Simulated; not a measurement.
input.yaml

```yaml
crystal:
  lattice:
    - [-2.2000104058, 2.2000104058, 5.134246674]
    - [2.2000104058, -2.2000104058, 5.134246674]
    - [2.2000104058, 2.2000104058, -5.134246674]
  atoms:
    - { symbol: Ca, position: [0.0, 0.0, 0.0] }
    - { symbol: Ge, position: [0.3750812375, 0.3750812375, 0.0] }
    - { symbol: Ge, position: [0.6249187625, 0.6249187625, 0.0] }
    - { symbol: Pd, position: [0.75, 0.25, 0.5] }
    - { symbol: Pd, position: [0.25, 0.75, 0.5] }
basis:
  ecutwfc: 420
kpoints:
  mp_grid: { grid: [12, 12, 12] }
hamiltonian:
  xc: pbe
scf:
  occupations: { method: gaussian, width: 0.1 }
output:
  forces: true
  stress: true
  eigenvalues: true
relax:
  adjacent_minimum: "off"
  f_tol: 0.01
  max_steps: 30
  cell: { stress_tol: 0.1, fix: [volume] }
```

Launched with
```bash
dft run input.yaml --threads 1 --pin off --max-ram 2560MiB --backend cpu --events-out ev --progress --plain --runs-dir out
```

Method: DFT PBE, scalar-relativistic, plane waves, PAW.

Abridged output:

```
Pseudopotentials: kind: paw
Pseudopotential: Ca, paw, valence charge 10, recommended cutoff 420 eV (normal)
Pseudopotential: Ge, paw, valence charge 14, recommended cutoff 420 eV (normal)
Pseudopotential: Pd, paw, valence charge 18, recommended cutoff 420 eV (normal)
Functional definition: PBE
Crystal: 5 atoms, lattice volume = 99.400 Å³
Basis set: ecut = 420 eV, 1953 PW (Γ), exchange–correlation on 90×90×90 points (8 copies of the dense FFT grid, shifted against one another)
Bands: 45, of which v1, the nominal top of the filled ones, is band 37 counted from 1 (36 counted from 0)
Symmetry: 16 space group operations
Space group: I4/mmm (ITA 139), of the structure as read, at distance tolerance 4.6e-5 Å
k-points: 163 of 1728
Initial density: superposition of atomic densities (neutral atoms: chi_scale 0, normalization atom), corrected by the library's trained network
Initial wavefunctions: pseudopotential atomic-orbital guess
Functional: x = pbe(κ = 0.804, μ = 0.21951497), c = pbe(β = 0.06672455)
SCF iter   1: F=—  HF=-24356.040541 eV  |F-HF|=—  |Δ(HF+E_count)|=         —  Δρ=1.89e-3  dr2=4.45e-3  ethr=1.77e-3  ⟨swp⟩=7.4  Hψ=30007  notcnv=0  defer=35
SCF iter   2: F=—  HF=-24356.041686 eV  |F-HF|=—  |Δ(HF+E_count)|=   1.15e-3  Δρ=8.87e-4  dr2=6.40e-4  ethr=6.01e-6  ⟨swp⟩=2.1  Hψ=10163  notcnv=0  defer=42
SCF iter   3: F=—  HF=-24356.041865 eV  |F-HF|=—  |Δ(HF+E_count)|=   1.79e-4  Δρ=4.33e-4  dr2=2.21e-4  ethr=8.65e-7  ⟨swp⟩=1.7  Hψ=7469  notcnv=0  defer=42
SCF iter   4: F=—  HF=-24356.041880 eV  |F-HF|=—  |Δ(HF+E_count)|=   1.53e-5  Δρ=9.00e-5  dr2=7.45e-6  ethr=2.98e-7  ⟨swp⟩=2.0  Hψ=9474  notcnv=0  defer=42
SCF iter   5: F=—  HF=-24356.042018 eV  |F-HF|=—  |Δ(HF+E_count)|=   1.37e-4  Δρ=3.29e-5  dr2=8.58e-7  ethr=1.01e-8  ⟨swp⟩=2.0  Hψ=11596  notcnv=0  defer=42
SCF iter   6: F=—  HF=-24356.042017 eV  |F-HF|=—  |Δ(HF+E_count)|=   5.87e-7  Δρ=1.33e-5  dr2=2.02e-7  ethr=1.16e-9  ⟨swp⟩=2.0  Hψ=11534  notcnv=0  defer=42
SCF iter   7: F=-24356.042017 eV  HF=-24356.042017 eV  |F-HF|=2.80e-8  |Δ(HF+E_count)|=   5.77e-8  Δρ=4.92e-6  dr2=4.46e-8  ethr=1.35e-10  ⟨swp⟩=7.8  Hψ=27643  notcnv=0
SCF 1 converged in 7 iterations: F = -24356.042017 eV  dr2 = 4.46e-8
relax step   1: F+E_penalty+E_count = -24356.04201694 eV  Δ(F+E_penalty+E_count) = +0.000e0 eV  max|allowed force component| = 1.553e-1 eV/Å  Δτ_max = 0.0000 Å  P = -2.600 GPa  Ω = 99.400 Å³  fix = [volume]  reactions: volume -2.600 GPa (7 SCF iters, dr2 threshold 1.00e-7 eV, accepted)
Basis set: ecut = 420 eV, 1945 PW (Γ), exchange–correlation on 90×90×90 points (8 copies of the dense FFT grid, shifted against one another)
Initial density: handed on by an earlier stage of this run
Initial wavefunctions: those handed on with the density
SCF iter   1: F=—  HF=-24356.044378 eV  |F-HF|=—  |Δ(HF+E_count)|=         —  Δρ=9.09e-4  dr2=3.66e-4  ethr=6.20e-7  ⟨swp⟩=2.1  Hψ=30274  notcnv=0
SCF iter   2: F=—  HF=-24356.044344 eV  |F-HF|=—  |Δ(HF+E_count)|=   3.42e-5  Δρ=4.84e-4  dr2=1.49e-4  ethr=4.94e-7  ⟨swp⟩=1.0  Hψ=7335  notcnv=0
SCF iter   3: F=—  HF=-24356.044325 eV  |F-HF|=—  |Δ(HF+E_count)|=   1.93e-5  Δρ=6.31e-5  dr2=1.05e-5  ethr=2.02e-7  ⟨swp⟩=2.0  Hψ=11890  notcnv=0
SCF iter   4: F=—  HF=-24356.044323 eV  |F-HF|=—  |Δ(HF+E_count)|=   1.91e-6  Δρ=3.35e-5  dr2=1.75e-6  ethr=1.42e-8  ⟨swp⟩=2.0  Hψ=11908  notcnv=0
SCF iter   5: F=-24356.044322 eV  HF=-24356.044322 eV  |F-HF|=1.35e-7  |Δ(HF+E_count)|=   9.37e-7  Δρ=1.40e-5  dr2=3.03e-7  ethr=2.37e-9  ⟨swp⟩=2.0  Hψ=11909  notcnv=0
SCF iter   6: F=-24356.044322 eV  HF=-24356.044322 eV  |F-HF|=1.64e-8  |Δ(HF+E_count)|=   2.20e-8  Δρ=5.33e-6  dr2=4.29e-8  ethr=4.10e-10  ⟨swp⟩=2.0  Hψ=25138  notcnv=0
SCF 2 converged in 6 iterations: F = -24356.044322 eV  dr2 = 4.29e-8
relax step   2: F+E_penalty+E_count = -24356.04432165 eV  Δ(F+E_penalty+E_count) = -2.305e-3 eV  max|allowed force component| = 4.728e-2 eV/Å  Δτ_max = 0.0113 Å  P = -2.419 GPa  Ω = 99.400 Å³  energy of the carried Pulay correction = +2.351e-17 eV  fix = [volume]  reactions: volume -2.419 GPa (6 SCF iters, dr2 threshold 5.00e-7 eV, accepted)
SCF iter   1: F=—  HF=-24356.044632 eV  |F-HF|=—  |Δ(HF+E_count)|=         —  Δρ=5.79e-4  dr2=1.61e-4  ethr=3.61e-7  ⟨swp⟩=2.1  Hψ=30504  notcnv=0
SCF iter   2: F=—  HF=-24356.044615 eV  |F-HF|=—  |Δ(HF+E_count)|=   1.64e-5  Δρ=3.11e-4  dr2=6.34e-5  ethr=2.18e-7  ⟨swp⟩=1.0  Hψ=7335  notcnv=0
SCF iter   3: F=—  HF=-24356.044740 eV  |F-HF|=—  |Δ(HF+E_count)|=   1.25e-4  Δρ=3.97e-5  dr2=3.92e-6  ethr=8.56e-8  ⟨swp⟩=2.8  Hψ=11317  notcnv=0
SCF iter   4: F=—  HF=-24356.044739 eV  |F-HF|=—  |Δ(HF+E_count)|=   6.86e-7  Δρ=1.87e-5  dr2=4.67e-7  ethr=5.30e-9  ⟨swp⟩=2.0  Hψ=11909  notcnv=0
SCF iter   5: F=-24356.044739 eV  HF=-24356.044739 eV  |F-HF|=5.68e-8  |Δ(HF+E_count)|=   2.73e-7  Δρ=8.20e-6  dr2=1.09e-7  ethr=6.32e-10  ⟨swp⟩=2.0  Hψ=11910  notcnv=0
SCF iter   6: F=-24356.044739 eV  HF=-24356.044739 eV  |F-HF|=1.04e-8  |Δ(HF+E_count)|=   1.34e-8  Δρ=3.32e-6  dr2=2.22e-8  ethr=1.47e-10  ⟨swp⟩=2.0  Hψ=23737  notcnv=0
SCF 3 converged in 6 iterations: F = -24356.044739 eV  dr2 = 2.22e-8
relax step   3: F+E_penalty+E_count = -24356.04473898 eV  Δ(F+E_penalty+E_count) = -4.173e-4 eV  max|allowed force component| = 1.952e-3 eV/Å  Δτ_max = 0.0066 Å  P = -2.316 GPa  Ω = 99.400 Å³  fix = [volume]  reactions: volume -2.316 GPa (6 SCF iters, dr2 threshold 1.40e-7 eV, accepted)
Initial wavefunctions: pseudopotential atomic-orbital guess (no wavefunctions were taken with the density)
SCF iter   1: F=—  HF=-24356.044740 eV  |F-HF|=—  |Δ(HF+E_count)|=         —  Δρ=8.72e-6  dr2=3.52e-8  ethr=1.16e-6  ⟨swp⟩=2.9  Hψ=45726  notcnv=0
SCF iter   2: F=—  HF=-24356.044739 eV  |F-HF|=—  |Δ(HF+E_count)|=   1.11e-6  Δρ=4.40e-6  dr2=1.39e-8  ethr=4.76e-11  ⟨swp⟩=3.0  Hψ=16850  notcnv=0
SCF iter   3: F=—  HF=-24356.044739 eV  |F-HF|=—  |Δ(HF+E_count)|=   4.48e-9  Δρ=1.13e-6  dr2=3.58e-9  ethr=1.87e-11  ⟨swp⟩=2.6  Hψ=11613  notcnv=0
SCF iter   4: F=—  HF=-24356.044739 eV  |F-HF|=—  |Δ(HF+E_count)|=  3.31e-10  Δρ=4.69e-7  dr2=5.28e-10  ethr=4.84e-12  ⟨swp⟩=2.7  Hψ=11905  notcnv=0
SCF iter   5: F=-24356.044739 eV  HF=-24356.044739 eV  |F-HF|=1.09e-10  |Δ(HF+E_count)|=  3.64e-11  Δρ=2.33e-7  dr2=4.35e-11  ethr=1.00e-12  ⟨swp⟩=2.0  Hψ=11905  notcnv=0
SCF iter   6: F=-24356.044739 eV  HF=-24356.044739 eV  |F-HF|=3.64e-12  |Δ(HF+E_count)|=  4.37e-11  Δρ=8.54e-8  dr2=6.96e-12  ethr=1.00e-12  ⟨swp⟩=2.9  Hψ=23435  notcnv=0
SCF 4 converged in 6 iterations: F = -24356.044739 eV  dr2 = 6.96e-12
SCF converged after 6 iterations
Free energy (F): -24356.044739 eV
Harris-Foulkes:  -24356.044739 eV  (|F-HF|=3.64e-12)
Internal energy: -24356.030459 eV  (E = F + TS)
E sigma→0 (E₀):  -24356.037599 eV
Entropy (-TS):   -0.014280 eV (-2.856 meV/atom)
Fermi energy:    12.259058 eV
--- Per-component energies (eV) ---
  E_band       = -854.951910
  E_kinetic    = 1527.616341
  E_local      = -10575.155445  (includes V_loc(G=0)·N_el)
  E_nonlocal   = 1333.036849
  E_hartree    = 4466.646219
  E_xc         = -626.322565
  E_vxc        = -724.505005  (∫ρ·V_xc dr)
  E_paw        = -12398.562815  (= ΣΔE_a)
  E_vpaw       = -1349.238067  (= ΣTr[D̂ρ^β])
  E_aug_tail   = 0.001057  (compensation charges beyond the density's cutoff)
  E_ewald      = -8083.290100
  E_smearing   = -0.014280  (= −TS)
--- Forces (eV/Å), atoms counted from 1 ---
  atom   1  Ca     0.00000000     0.00000000     0.00000000
  atom   2  Ge     0.00000000     0.00000000     0.00195816
  atom   3  Ge     0.00000000     0.00000000    -0.00195816
  atom   4  Pd     0.00000000     0.00000000     0.00000000
  atom   5  Pd     0.00000000     0.00000000     0.00000000
--- Stress (GPa, compression-positive) ---
       -2.296923       0.000000       0.000000
        0.000000      -2.296923       0.000000
        0.000000       0.000000      -2.354671
  P = ⅓ Tr σ = -2.3162 GPa (-23.162 kbar)
--- Band table (eV; the first three rows and the last of 163) ---
  k-point 0: bands = ["-72.4342", "-72.4280", "-38.2084", "-38.2084", "-38.1581", "-38.1581", "-38.1550", "-38.1451", "-28.9750", "-12.2581", "-12.2021", "-12.2021", "-12.1548", "-12.1504", "-12.1466", "-12.1466", "-12.1430", "-12.1316", "-12.1082", "-9.9830", "-9.9830", "-9.9570", "1.6552", "4.3395", "6.9781", "7.8946", "7.8946", "8.1160", "9.2294", "9.3079", "9.3079", "9.7479", "9.9855", "10.4373", "10.7786", "11.6014", "11.6014", "13.3946", "14.0176", "14.0176", "14.9995", "15.7658", "16.4643", "16.4998", "16.6165"]
  k-point 1: bands = ["-72.4340", "-72.4282", "-38.2087", "-38.2047", "-38.1618", "-38.1578", "-38.1547", "-38.1454", "-28.9749", "-12.2582", "-12.2025", "-12.2023", "-12.1548", "-12.1503", "-12.1468", "-12.1467", "-12.1430", "-12.1318", "-12.1081", "-9.9848", "-9.9844", "-9.9568", "1.7311", "4.3546", "7.0536", "7.7916", "7.9484", "8.1989", "8.9060", "9.2852", "9.6978", "9.7170", "9.9154", "10.3999", "10.4030", "11.5170", "11.6869", "12.9178", "13.5266", "14.5967", "15.3446", "16.1326", "16.2249", "16.5802", "16.8229"]
  k-point 2: bands = ["-72.4334", "-72.4287", "-38.2098", "-38.1947", "-38.1721", "-38.1569", "-38.1537", "-38.1463", "-28.9746", "-12.2582", "-12.2034", "-12.2029", "-12.1545", "-12.1500", "-12.1472", "-12.1468", "-12.1430", "-12.1322", "-12.1078", "-9.9893", "-9.9880", "-9.9562", "1.9410", "4.3956", "7.1885", "7.6796", "8.1012", "8.3712", "8.6531", "9.0897", "9.6314", "9.7399", "9.8339", "10.1108", "10.2778", "11.3045", "11.7347", "12.3221", "12.9602", "15.4273", "15.5626", "15.9110", "16.4279", "17.0634", "17.4632"]
  k-point 162: bands = ["-72.4342", "-72.4280", "-38.2084", "-38.2084", "-38.1581", "-38.1581", "-38.1551", "-38.1451", "-28.9749", "-12.2589", "-12.2039", "-12.2039", "-12.1575", "-12.1477", "-12.1448", "-12.1448", "-12.1386", "-12.1360", "-12.1069", "-9.9829", "-9.9829", "-9.9619", "2.5362", "2.9858", "7.0539", "8.0468", "8.0468", "8.1314", "8.7185", "9.0920", "9.0920", "9.4217", "9.9866", "10.7785", "11.1968", "11.1968", "13.5658", "13.7915", "14.6733", "14.8290", "15.6329", "15.8030", "15.8030", "16.1421", "16.7168"]
--- Relaxed structure (3 steps of the walk, 3 accepted, 1 SCFs on fresh bases) ---
  F+E_penalty+E_count = -24356.04473887 eV   max|allowed force component| = 1.958e-3 eV/Å   (the final SCF, on the basis selected at the relaxed cell)
  cell:  # Å, volume = 99.4000 Å³
    - [-2.20515939, 2.20515939, 5.11029799]
    - [2.20515939, -2.20515939, 5.11029799]
    - [2.20515939, 2.20515939, -5.11029799]
  atoms:
    - { symbol: Ca, position: [0.0, 0.0, 0.0] }
    - { symbol: Ge, position: [0.37333911, 0.37333911, 0.0] }
    - { symbol: Ge, position: [0.62666088, 0.62666088, 0.0] }
    - { symbol: Pd, position: [0.74999999, 0.25000000, 0.49999999] }
    - { symbol: Pd, position: [0.25000000, 0.74999999, 0.49999999] }
```

The relaxation met its thresholds.

The run took 2.7 min on 1 thread of Arm Neoverse V1 (shared host), peak memory 0.79 GiB.